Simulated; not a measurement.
Input of a run:

File input.yaml:

```yaml
crystal:
  lattice:
    - [-1.47266412, 1.47266412, 5.91195787]
    - [1.47266412, -1.47266412, 5.91195787]
    - [1.47266412, 1.47266412, -5.91195787]
  atoms:
    - { symbol: Ag, position: [0.0, 0.0, 0.0] }
    - { symbol: Ti, position: [0.67151062, 0.67151062, 0.0] }
    - { symbol: Ti, position: [0.32848938, 0.32848938, 0.0] }
kpoints:
  mp_grid: { grid: [10, 10, 10] }
  band_path:
    path:
      - [0.0, 0.0, 0.0]
      - [-0.5, 0.5, 0.0]
      - [-0.5, 0.5, -0.0310252118]
      - [-0.2655126059, 0.2655126059, -0.2655126059]
      - [0.0, 0.0, 0.0]
      - [0.5, 0.5, -0.5]
      - [0.2655126059, 0.7344873941, -0.7344873941]
      - [0.0, 0.5, -0.5]
    npoints: 12
scf:
  occupations: { method: fermi_dirac, width: 0.05 }
hamiltonian:
  xc: pbesol
  pseudopotentials: { kind: all_electron, lapw: { basis_error: 0.002 } }
magnetization:
  noncollinear: true
  spin_orbit: true
output:
  forces: true
  stress: true
  eigenvalues: true
```

Potentials or basis: all-electron LAPW, relativistic spinors.

The run is started by

```sh
$ dft run input.yaml --threads 2 --pin off --max-ram 8192MiB --backend cpu --events-out ev --progress --plain --runs-dir out
```

Q: What does it give for the band gap along the path?

A: None (metal or under the smearing width).

Q: What does it give for the largest force?

A: 0.025 eV/Å.

Forces in eV/Å, atoms in the order of the input:
```
Ag   0.000  0.000  0.000
Ti   0.000  0.000  0.025
Ti   0.000  0.000 -0.025
```

Caveat: the k mesh is thin for a metal, which can move the energy by tens of meV per atom.

The PBEsol band structure with spin-orbit coupling behind this (3 atoms in its input) took 3.7 min of wall time on 2 threads of Intel Xeon Platinum 8259CL (Skylake/Cascade Lake), with a peak memory of 1 GiB. The host was shared with other jobs. The program was a development build.
